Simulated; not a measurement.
The system is InP.

```
In P
1.0
     0.00000    2.93050    2.93050
     2.93050    0.00000    2.93050
     2.93050    2.93050    0.00000
In P
1 1
Cartesian
  0.0000 0.0000 0.0000
  4.3957 4.3957 4.3957
```

Base run:

| Property | Result |
| --- | --- |
| Program | unnamed code |
| Functional | PBEsol |
| Potentials or basis | all-electron LAPW, scalar-relativistic |
| Cutoff | 245 eV |
| Density cutoff | 979 eV |
| Basis error allowed | 0.001 eV/atom |
| k mesh | 8 × 8 × 8 |
| Occupations | fermi-dirac, width 0.05 eV |
| Spin | no spin polarisation |

Its results: band gap on the k mesh 0.61 eV, direct; pressure 0.6 GPa.

Q: After a change of settings the same cell gave: band gap on the k mesh 1.16 eV, direct; pressure 1.7 GPa. Which change was it?
A. functional from PBEsol to r2SCAN
B. functional from PBEsol to LDA
C. occupations from fermi-dirac, width 0.05 eV to gaussian, width 0.05 eV
D. functional from PBEsol to PBE

A: A.

r2SCAN gives the wider gap, since meta-GGAs in the generalised Kohn-Sham scheme recover part of the derivative discontinuity.

Caveats: spin-orbit coupling is left out, which moves the levels of the heavy elements.

Not every run made on this cell is shown here.

Cost: 7 timed runs behind this (inputs of 2 atoms) needed 8.3 to 52 s of wall time each (median 17 s), on one thread of Arm Neoverse V1 or Arm Neoverse V2. For example: PBEsol single point, 8.3 s; PBE single point, 11 s; LDA band structure, 17 s; PBEsol band structure, 17 s. Each time covers all that its run computed. The hosts were shared, and the program was a development build.
